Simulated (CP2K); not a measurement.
**HgS: equation of state with PBEsol**

Crystal: HgS.

```
CELL_PARAMETERS angstrom
4.14500 0.00000 0.00000
-2.07250 3.58968 0.00000
0.00000 0.00000 9.49600
ATOMIC_POSITIONS crystal
Hg 0.28020 0.28020 0.00000
Hg 0.00000 0.71980 0.33333
Hg 0.71980 0.00000 0.66667
S 0.51110 0.51110 0.50000
S 0.00000 0.48890 0.83333
S 0.48890 0.00000 0.16667
```

Measurements of this composition are mostly on another form, of space group No. 152.

```json
{
 "Program": "CP2K 2026.2",
 "Task": "equation of state",
 "Functional": "PBEsol",
 "Potentials or basis": "POTENTIAL_UZH Hg GTH-PBE-q12, S GTH-PBE-q6; TZVP-MOLOPT-PBE-GTH basis",
 "Density cutoff": "6123 eV",
 "k mesh": "8 × 8 × 3",
 "Occupations": "fermi-dirac, width 0.05 eV",
 "Spin": "no spin polarisation",
 "SCF solver": "diagonalisation with k points",
 "Quickstep method": "GPW",
 "EPS_DEFAULT": "1.0E-10",
 "EPS_SCF": "1.0E-6",
 "MAX_SCF": "100",
 "SCF_GUESS": "ATOMIC",
 "k points reduced by the point group": "yes",
 "Mesh centred on Gamma": "yes",
 "CHOLESKY": "OFF",
 "EPS_EIGVAL": "1.0E-7",
 "MIXING METHOD": "BROYDEN_MIXING",
 "MIXING ALPHA": "0.4",
 "NBUFFER": "8",
 "NGRIDS": "5",
 "Basis sets": "Hg TZVP-MOLOPT-PBE-GTH-q12, S TZVP-MOLOPT-PBE-GTH-q6",
 "Potentials": "Hg GTH-PBE-q12 of POTENTIAL_UZH, S GTH-PBE-q6 of POTENTIAL_UZH",
 "ADDED_MOS": "[18]",
 "REL_CUTOFF (Ry)": "60 Ry",
 "MIXING BETA (1/bohr)": "1.5 1/bohr",
 "CUTOFF of the grids": "450 Ry"
}
```

```json
{"Equilibrium volume": "24.30 Å³/atom", "Bulk modulus at fixed shape and positions": "64 GPa", "Pressure derivative of the bulk modulus": "5.0"}
```

Energy against volume, from the lowest point:
```tsv
volume (Å³/atom)	energy (meV/atom)
22.136	45.96
22.607	26.89
23.078	13.33
23.549	4.67
24.020	0.39
24.491	0.00
24.962	3.08
```

All runs of the series together: 5.2 min on 4 threads of Intel(R) Xeon(R) Platinum 8375C CPU @ 2.90GHz (Ice Lake), on a shared host.

Caveat: the cell was scaled at fixed shape and fractional positions, which overstates the stiffness of a crystal with free parameters, most of all of layers and chains; the potentials were made for another functional, which shifts forces and pressure; the basis of atomic orbitals isn't converged, which shifts pressures, moduli and gaps. The run has no spin-orbit coupling, so splittings on Hg are missing.
